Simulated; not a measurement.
**Infrared modes and screening in LiNbO3 (R-3c)**

Perturbation theory with PBEsol in a PAW code on the PBEsol cell, ground state and force constants on a 4×4×4 mesh. No spin polarisation and no zero-point or thermal motion.

Space group R-3c (No. 167), trigonal; conventional cell a = 5.182 Å, c = 13.648 Å, 10.58 Å³ an atom. Li has 3 O at 1.97 Å; Nb has 6 O at 1.98 Å; O has 1 Li at 1.97 Å and 2 Nb at 1.98 Å.

```xyz
10
Lattice="2.5912 1.4960 4.5493 -2.5912 1.4960 4.5493 0.0000 -2.9921 4.5493" Properties=species:S:1:pos:R:3 pbc="T T T"
Li    0.0000    0.0000    3.4120
Li    0.0000    0.0000   10.2360
Nb    0.0000    0.0000    6.8240
Nb    0.0000    0.0000    0.0000
O    -0.6239   -1.4960    5.6866
O    -0.9837    1.2883    5.6866
O     0.6239    1.4960    7.9613
O    -1.6075   -0.2077    7.9613
O     0.9837   -1.2883    7.9613
O     1.6075    0.2077    5.6866
```

Optical modes without the longitudinal term (negative means imaginary):
```json
{"ω (cm⁻¹)": "-203", "degeneracy": "1", "IR intensity, summed over the level ((D/Å)²/amu)": "118.92"}
{"ω (cm⁻¹)": "-105", "degeneracy": "2", "IR intensity, summed over the level ((D/Å)²/amu)": "178.38"}
{"ω (cm⁻¹)": "-101", "degeneracy": "1", "IR intensity, summed over the level ((D/Å)²/amu)": "0.00"}
{"ω (cm⁻¹)": "63", "degeneracy": "1", "IR intensity, summed over the level ((D/Å)²/amu)": "27.23"}
{"ω (cm⁻¹)": "171", "degeneracy": "2", "IR intensity, summed over the level ((D/Å)²/amu)": "0.00"}
{"ω (cm⁻¹)": "182", "degeneracy": "2", "IR intensity, summed over the level ((D/Å)²/amu)": "2.89"}
{"ω (cm⁻¹)": "273", "degeneracy": "1", "IR intensity, summed over the level ((D/Å)²/amu)": "0.00"}
{"ω (cm⁻¹)": "379", "degeneracy": "1", "IR intensity, summed over the level ((D/Å)²/amu)": "0.00"}
{"ω (cm⁻¹)": "381", "degeneracy": "2", "IR intensity, summed over the level ((D/Å)²/amu)": "47.62"}
{"ω (cm⁻¹)": "405", "degeneracy": "1", "IR intensity, summed over the level ((D/Å)²/amu)": "0.00"}
{"ω (cm⁻¹)": "408", "degeneracy": "2", "IR intensity, summed over the level ((D/Å)²/amu)": "0.00"}
{"ω (cm⁻¹)": "417", "degeneracy": "1", "IR intensity, summed over the level ((D/Å)²/amu)": "0.00"}
{"ω (cm⁻¹)": "421", "degeneracy": "2", "IR intensity, summed over the level ((D/Å)²/amu)": "55.93"}
{"ω (cm⁻¹)": "465", "degeneracy": "1", "IR intensity, summed over the level ((D/Å)²/amu)": "59.41"}
{"ω (cm⁻¹)": "470", "degeneracy": "2", "IR intensity, summed over the level ((D/Å)²/amu)": "0.00"}
{"ω (cm⁻¹)": "512", "degeneracy": "2", "IR intensity, summed over the level ((D/Å)²/amu)": "59.87"}
{"ω (cm⁻¹)": "559", "degeneracy": "2", "IR intensity, summed over the level ((D/Å)²/amu)": "0.00"}
{"ω (cm⁻¹)": "872", "degeneracy": "1", "IR intensity, summed over the level ((D/Å)²/amu)": "0.00"}
```

3 optical levels at Γ are imaginary (203i, 105i, 101i cm⁻¹, printed negative): the cell isn't a minimum and would distort. By the program's warning the force constants, and with them frequencies and ε⁰, aren't converged on this mesh. Of the real levels 6 are infrared active, the strongest at 512 cm⁻¹.

The electronic dielectric tensor ε∞ is 6.14 along x and y, 6.85 along z. Born charges, averaged over directions: Li +1.13, Nb +8.62, O -3.25 e.

For comparison, on the r2SCAN cell the mean ε∞ is 5.73 with r2SCAN (ground state on 6×6×6; least gap 2.97 eV).

Spin-orbit coupling is left out.

Time and hardware: 7 timed runs behind this took 3.9 s to 2.3 min of wall time each (median 17 s), on 4 threads of Arm Neoverse V2. Among them: PBE band structure (10 atoms), 3.9 s; r2SCAN single point (10 atoms), 5.5 s; PBEsol relaxation (10 atoms), 15 s; PBE relaxation (10 atoms), 17 s; r2SCAN relaxation (10 atoms), 21 s; PBEsol phonon run, 76 s. Launch command: `dft run input.yaml --threads 4 --pin off --max-ram 6451MiB --backend cpu --events-out ev --progress --plain --runs-dir out`. Each time covers all that its run computed. The hosts were shared, and the program was a development build.
